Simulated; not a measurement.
# Will it converge? MnS$_{2}$

MnS$_{2}$ is taken as a measured crystal structure (space group Pa-3), 12 atoms in the cell. Source: COD entry 1011237; the sample's temperature and pressure aren't taken into account, and it need not be the stable phase.

```yaml
crystal:
  lattice:
    - [6.10900, 0.00000, 0.00000]
    - [0.00000, 6.10900, 0.00000]
    - [0.00000, 0.00000, 6.10900]
  atoms:
    - { symbol: Mn, position: [0.00000, 0.00000, 0.00000] }
    - { symbol: Mn, position: [0.50000, 0.00000, 0.50000] }
    - { symbol: Mn, position: [0.50000, 0.50000, 0.00000] }
    - { symbol: Mn, position: [0.00000, 0.50000, 0.50000] }
    - { symbol: S, position: [0.40120, 0.40120, 0.40120] }
    - { symbol: S, position: [0.09880, 0.59880, 0.90120] }
    - { symbol: S, position: [0.90120, 0.09880, 0.59880] }
    - { symbol: S, position: [0.59880, 0.90120, 0.09880] }
    - { symbol: S, position: [0.59880, 0.59880, 0.59880] }
    - { symbol: S, position: [0.90120, 0.40120, 0.09880] }
    - { symbol: S, position: [0.09880, 0.90120, 0.40120] }
    - { symbol: S, position: [0.40120, 0.09880, 0.90120] }
```

Numbers behind element symbols give the atom's place in this list.

The calculation used DFT, LDA, PAW, plane waves, scalar-relativistic in a development build ahead of 0.2.0.

```yaml
Plane-wave_cutoff: 420 eV
k-point_mesh: 4×4×4 (Γ-centred)
Occupations: Fermi–Dirac smearing, 0.05 eV
Spin: collinear, starting moments Mn1 4.50, Mn2 4.50, Mn3 4.50, Mn4 4.50 μB
```

Moments by site are taken inside atomic spheres; the rest lies between them.

The starting density is a sum of atomic densities. β is the mixing step of the charge; the magnetisation has a step of its own, which the program sets unless it is named.

Only one magnetic start was run, with no search, so the state need not be the lowest.

Default run: converged in 10 iterations, ferromagnetic, site moments Mn1 4.08, Mn2 4.08, Mn3 4.08, Mn4 4.08 μB, total 18.60 μB per cell, no gap on the k-mesh. The search for lower states is off, and runs that name a mixer don't switch to direct minimisation.

Change to k-point mesh 2x2x2 (limit 100 iterations). Does it converge, and to what?

Converged in 10 iterations: free energy shifted by -24.9 meV/atom, forces change by up to 0.176 eV/Å, pressure -9.3 GPa against -7.5, moments Mn1 3.93, Mn2 3.93, Mn3 3.93, Mn4 3.93 μB against Mn1 4.08, Mn2 4.08, Mn3 4.08, Mn4 4.08.

Outcome with Broyden, β 0.1, history 8, no preconditioner (limit 100 iterations)?

Converged in 15 iterations: the same free energy.

Change to Fermi–Dirac width 0.001 eV, no switch to direct minimisation (limit 100 iterations). Does it converge, and to what?

Converged in 10 iterations: free energy shifted by +4.4 meV/atom, zero-width estimate shifted by +0.4 meV/atom, forces change by up to 0.054 eV/Å, pressure -7.2 GPa against -7.5.

Rank these settings by the iterations they needed, fewest first.
A. Broyden, β 1.0, history 16, no preconditioner
B. default SCF settings
C. linear mixing, β 0.2, Kerker
D. Broyden, β 0.1, history 8, no preconditioner

B (10), A (12), D (15), C (68).

The run was started with:
```sh
dft run input.yaml --threads 2 --pin off --max-ram 5120MiB --backend cpu --events-out ev --progress --plain --runs-dir out
```

Machine: 2 threads of Arm Neoverse V2, with other jobs on the host.

About how long does the default run take there, and how much memory does it need?

11 s, 0.7 GiB (10 iterations, 11 k-points after symmetry).
